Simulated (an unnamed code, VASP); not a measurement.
One calculation of FeSi2, two programs

```
Si Fe
1.0
     2.70284    0.00000    0.00000
     0.00000    2.70284    0.00000
     0.00000    0.00000   28.07708
Si Fe
6 3
Cartesian
  1.3514 1.3514 7.3378
  1.3514 1.3514 10.2648
  1.3514 1.3514 12.6263
  1.3514 1.3514 15.4508
  1.3514 1.3514 17.8123
  1.3514 1.3514 20.7393
  0.0000 0.0000 8.9468
  0.0000 0.0000 14.0385
  0.0000 0.0000 19.1303
```

Alike in both runs: functional PBE; k mesh 13 × 13 × 1; occupations gaussian, width 0.1 eV; no spin polarisation.

The unnamed code relaxed the structure, and its values are those at the end. VASP's run is a single point on that final structure, the one shown.

|  | VASP | unnamed code |
| --- | --- | --- |
| version | VASP 6.6.1 | unnamed code |
| potentials or method | VASP PAW PBE potentials, release 64 (Si, Fe) | scalar-relativistic, plane waves, PAW |
| plane-wave cutoff (eV) | 520 | 420 |
| valence electrons in the cell | 48 | 72 |

|  | VASP | unnamed code | unnamed code less VASP |
| --- | --- | --- | --- |
| gap on the k mesh at the Fermi level (eV) | none | none | - |
| rms of the force components (eV/Å) | 0.012 | 0.001 | -0.0114 |

A gap of «none» marks a metal or a gap that the smearing closes. The two sets of potentials don't hold the same shells in valence.

Spin polarisation is off, so any magnetic state and its effect on volume and gap are missing.
